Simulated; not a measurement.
**CdGa2Se4 at several levels of theory**

One geometry, relaxed with PBE, and single points on it; plane waves with PAW potentials, scalar-relativistic unless the row names spin-orbit coupling. No spin polarisation. Meshes are on the primitive cell of 7 atoms. Gaps are the least over mesh and band path; pressure is positive in compression. Smearing is Gaussian, 0.02 eV.

```yaml
crystal:
  lattice:
    - [-2.93382, 2.93382, 5.48968]
    - [2.93382, -2.93382, 5.48968]
    - [2.93382, 2.93382, -5.48968]
  atoms:
    - { symbol: Cd, position: [0.00000, 0.00000, 0.00000] }
    - { symbol: Ga, position: [0.75000, 0.25000, 0.50000] }
    - { symbol: Ga, position: [0.50000, 0.50000, 0.00000] }
    - { symbol: Se, position: [0.39946, 0.41035, 0.53413] }
    - { symbol: Se, position: [0.58965, 0.12378, 0.98911] }
    - { symbol: Se, position: [0.87622, 0.86533, 0.46587] }
    - { symbol: Se, position: [0.13467, 0.60054, 0.01089] }
```

```tsv
level	cutoff (eV)	k mesh	gap (eV)	pressure (GPa)	rough cost with bands (core-min)
PBE	420	8×8×8	1.34	0.0	11
```

What do r2SCAN, PBEsol give on the same cell?

| level | cutoff (eV) | k mesh | gap (eV) | pressure (GPa) | rough cost with bands (core-min) |
| --- | --- | --- | --- | --- | --- |
| r2SCAN | 500 | 8×8×8 | 1.80 | -2.0 | 18 |
| PBEsol | 420 | 8×8×8 | 1.24 | -2.6 | 12 |

Hardware for the timed runs behind this: 2 threads of Arm Neoverse V1. The hosts were shared, and the program was a development build.
